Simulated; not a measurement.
Crystal: AlP.

```
CELL_PARAMETERS angstrom
0.00000 2.72550 2.72550
2.72550 0.00000 2.72550
2.72550 2.72550 0.00000
ATOMIC_POSITIONS crystal
P 0.75000 0.75000 0.75000
Al 0.00000 0.00000 0.00000
```

Program: an electronic-structure code. Alike in all runs: task single point; potentials or basis all-electron LAPW, scalar-relativistic; no spin polarisation; cell as given.

Problem. Order these runs on this cell by their pressure, lowest first.
A. level PBEsol; k mesh 8 × 8 × 8; cutoff (eV) 218; smearing gaussian 0.1 eV; basis error allowed 0.001 eV/atom
B. level LDA; k mesh 8 × 8 × 8; cutoff (eV) 219; smearing gaussian 0.02 eV; basis error allowed 0.001 eV/atom
C. level PBE; k mesh 6 × 6 × 6; cutoff (eV) 176; smearing fermi-dirac 0.06 eV; basis error allowed 0.004 eV/atom

Solution. B (-0.9 GPa), A (0.9 GPa), C (2.7 GPa).

Time and hardware: 3 timed runs behind this (inputs of 2 atoms) took 1.9 to 4.1 s of wall time each, on one thread of Arm Neoverse V2. The hosts were shared, and the program was a development build.
